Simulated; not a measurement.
# Charge transition levels of the H interstitial in AlP, term by term

Level of theory: DFT PBE, scalar-relativistic, plane waves, PAW. Settings: 420 eV cutoff, 2×2×2 k-mesh, shifted by half a step, Gaussian smearing of 0.01 eV, collinear spin in charge 0 alone.

Host crystal, relaxed:

```
Al P
1.0
     3.88762    0.00000    0.00000
    -1.94381    3.36678    0.00000
     0.00000    0.00000    6.38084
Al P
2 2
Direct
  0.33333 0.66667 0.00005
  0.66667 0.33333 0.50005
  0.33333 0.66667 0.37495
  0.66667 0.33333 0.87495
```

The H interstitial was set at (0.000, 0.000, 0.179) of the host cell, in a supercell of 48 sites (1002 Å³), relaxed at fixed cell in each charge q. In charges +1, 0 some atom moved by up to 1.8 Å, so the relaxed defect can differ in kind from the start: near the site, 3 Al at 2.52 Å, 3 P at 2.57 Å, 3 P at 2.96 Å became 3 P at 2.18 Å, 3 Al at 2.41 Å (charge +1); 3 Al at 2.21 Å, 3 P at 2.59 Å (charge 0). The host's Kohn–Sham gap is 1.96 eV and its static dielectric constant 10.5 (mean). For each charge: the supercell's free energy over the neutral one with q electrons exchanged at the valence band top, F(q) − F(0) + qE_v; the image-charge term; and the term that aligns the potential far from the defect with the host's.

```tsv
q	F(q) − F(0) + qE_v (eV)	image charge (eV)	alignment (eV)
+1	-0.562	0.195	-0.010
0	0.000	0.000	0.000
-1	0.147	0.195	-0.047
```

Task: Add the terms and find the levels between neighbouring charges, ε(q/q′) = [A(q′) − A(q)]/(q − q′), with and without the two corrections.

Result: A(q): -0.377 eV for +1, 0.000 eV for 0, 0.295 eV for -1.
```csv
level,corrected (eV over E_v),uncorrected (eV)
(+1/0),0.38,0.56
(0/-1),0.30,0.15
```

As a check, a point charge in a simple cubic cell of this volume has q²αe²/(2εL) = 0.195 q² eV (e² = 14.40 eV Å, α = 2.837, L = 10.01 Å); the shape of the real cell and the anisotropy of ε can change it somewhat. The term grows as q², so it pushes donor levels down and acceptor levels up.

Task: Which of these charges is lowest with the Fermi level at the valence band top, at mid-gap and at the conduction band bottom?

Result: The line A(q) + qE_F that lies lowest gives the charge: +1 at E_F = 0.00 eV, -1 at E_F = 0.98 eV, -1 at E_F = 1.96 eV. The level (+1/0) lies above (0/-1), so charge 0 is never the lowest: a negative-U pattern, with a direct (+1/-1) level at 0.34 eV. Charges beyond those computed could lie lower near the band edges.

Task: The neutral defect forms at 1.97 eV with atoms taken from and returned to the elements. What are the formation energies at those three Fermi levels, and what share of sites would hold the defect at 1200 K with E_F at mid-gap, if the host still stood at that temperature?

Result: E_f = E_f(0) + A(q) + qE_F = 1.59, 1.28, 0.30 eV. In the dilute limit the share is exp(−E_f/k_BT) = exp(−1.279/0.1034) = 4.2×10⁻⁶, leaving out degeneracy and vibrational entropy. This is the H-rich limit; a poorer supply of H, or a competing compound of it, raises E_f. The small cell and the narrow Kohn–Sham gap leave errors of tenths of an eV or more, which change the share by orders of magnitude.

Cost: 7 of the runs behind this needed 1.9 s to 3.8 min of wall time each (median 5.6 s), on 1 to 4 threads of Arm Neoverse V1 or Intel Xeon 6975P-C (Granite Rapids), where recorded. Of these: PBE single point (48 atoms), 4.6 s on 4 threads; PBE relaxation (3 runs, 49 atoms), 85 s to 3.8 min each on 4 threads. Launch command of the longest: `dft run input.yaml --threads 4 --pin off --max-ram 6144MiB --backend cpu --events-out ev --progress --plain --runs-dir out`. This isn't a like-for-like benchmark. Some machines were shared, and the program was a development build.
